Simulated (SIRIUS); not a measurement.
# AlAs under changes of volume

One of the cells (23.128 Å³/atom); the others are scaled copies at fixed shape and fractional positions:

```
As Al
1.0
     0.00000    2.84914    2.84914
     2.84914    0.00000    2.84914
     2.84914    2.84914    0.00000
As Al
1 1
Cartesian
  4.2737 4.2737 4.2737
  0.0000 0.0000 0.0000
```

| Item | Value |
| --- | --- |
| Program | SIRIUS 7.10.0 |
| Functional | PBE |
| Potentials or basis | PseudoDojo 0.4.1 PBE standard (scalar relativistic) |
| Cutoff | 1152 eV |
| Density cutoff | 4606 eV |
| k mesh | 8 × 8 × 8 |
| Occupations | fermi-dirac, width 0.05 eV |
| Spin | no spin polarisation |

```tsv
volume (Å³/atom)	energy over the lowest point (meV/atom)	pressure (GPa)	gap on the mesh (eV)
21.314	50.20	8.0	1.33
21.768	30.31	6.0	1.37
22.221	15.85	4.2	1.40
23.128	1.15	1.1	1.47
23.582	0.00	-0.3	1.50
24.035	?	?	?
```

Q: What does the run at 24.035 Å³/atom give?

A: Energy over the lowest point 2.45 meV/atom; pressure -1.5 GPa; gap on the mesh 1.53 eV.

Worked out: A Birch-Murnaghan fit of order 3 (a polynomial in V^(-2/3)) to the other rows has its minimum at 23.49 Å³/atom with B0 = V·E''(V) = 68 GPa and B' = 4.2. It gives 2.48 meV/atom at 24.035 Å³/atom, against the run's 2.45, and -dE/dV = -1.5 GPa, against -1.5. A straight line through the other rows of the gap, of slope 1.68 eV per unit of ln V, extrapolates to 1.53 eV, against the run's 1.53.

Energies are extrapolated to zero smearing.

A mesh can miss the band edges. Spin-orbit coupling on As is left out.

Time and hardware: 6 timed runs behind this (PBE single point; inputs of 2 atoms) took 51 to 59 s of wall time each (median 55 s), on one thread of Arm Neoverse V1. The hosts were shared with other jobs, which can slow a run.
